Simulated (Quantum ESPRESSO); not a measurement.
Crystal: Te2Pd (Merenskyite).

```xyz
3
Lattice="4.0365 0.0000 0.0000 -2.0183 3.4957 0.0000 0.0000 0.0000 5.1262" Properties=species:S:1:pos:R:3 pbc="T T T"
Te    2.0183    1.1652    3.8446
Te    0.0000    2.3305    1.2815
Pd    0.0000    0.0000    0.0000
```

Base run:

- Program: Quantum ESPRESSO 7.5
- Functional: PBEsol
- Potentials or basis: SSSP 1.3 efficiency PBE
- Cutoff: 816 eV
- Density cutoff: 5987 eV
- k mesh: 8 × 8 × 5
- Occupations: fermi-dirac, width 0.05 eV
- Spin: no spin polarisation
- Hubbard terms: Pd d U = 6 eV

Its results: band gap on the k mesh none (metal or under the smearing width); pressure 2.5 GPa; largest force 0.842 eV/Å.

Task: The run is repeated on the same cell with these changes: hubbard terms from Pd d U = 6 eV to Pd d U = 3 eV. What comes out?

Result: Band gap on the k mesh none (metal or under the smearing width); pressure 2.9 GPa; largest force 0.850 eV/Å.

Caveats: the potentials were made for another functional, which shifts forces and pressure; the cell's inner coordinates are idealised or old, which leaves forces on the atoms; U without spin polarisation on a metal has little footing; the U is typed as a test and isn't derived for this compound.

Cost: of two timed runs behind this (PBEsol+U single point; inputs of 3 atoms), the shorter took 65 s of wall time and the longer 67 s, on one thread of Arm Neoverse V2. The hosts were shared, so the times are rough.
